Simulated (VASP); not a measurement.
Wanted: the native input for a VASP 6.6.1 run.

| Property | Result |
| --- | --- |
| Task | single point |
| Functional | PBE |
| Potentials or basis | VASP PAW PBE potentials, release 64 (O_GW, Li_GW) |
| Cutoff | 450 eV |
| k mesh | 7 × 7 × 7 |
| Occupations | gaussian, width 0.02 eV |
| Spin | no spin polarisation |
| Further INCAR settings | ALGO = Fast; EDIFF = 1e-06; NBANDS = 10 |

The structure of LiO lies in POSCAR:

```
LiO
1.0
    2.5381210000      0.0000000000      0.0000000000
    0.0000000000      2.5381210000      0.0000000000
    0.0000000000      0.0000000000      2.5381210000
O Li
1 1
Direct
    0.0000000000      0.0000000000      0.0000000000
    0.5000000000      0.5000000000      0.5000000000
```

The cell comes from a database or a generator and needn't be the stable form of this composition.

One way to write it, as run:

INCAR

```
PREC = Accurate
ENCUT = 450
EDIFF = 1E-6
ISMEAR = 0
SIGMA = 0.02
LREAL = False
LASPH = True
NELM = 80
ALGO = Fast
ISIF = 2
LWAVE = False
LCHARG = True
GGA = PE
LELF = True
LVHAR = True
NBANDS = 10
```

KPOINTS

```
Automatic mesh
0
Gamma
  7 7 7
```

Potentials or basis: VASP PAW PBE potentials, release 64 (O_GW, Li_GW).

The run is started by

```console
$ cat potpaw_PBE.64/O_GW/POTCAR potpaw_PBE.64/Li_GW/POTCAR > POTCAR
$ mpirun -np 1 vasp_std > vasp.out
```

It gave:

```yaml
Band_gap_on_the_k_mesh: none (metal or under the smearing width)
```

Caveat: an odd number of electrons without spin polarisation forces a metal; a magnetic or distorted state may lie lower.

Wall time 3.9 s on 1 thread of Intel(R) Xeon(R) Platinum 8259CL CPU @ 2.50GHz (Skylake/Cascade Lake) (shared host), peak memory 0.11 GiB.
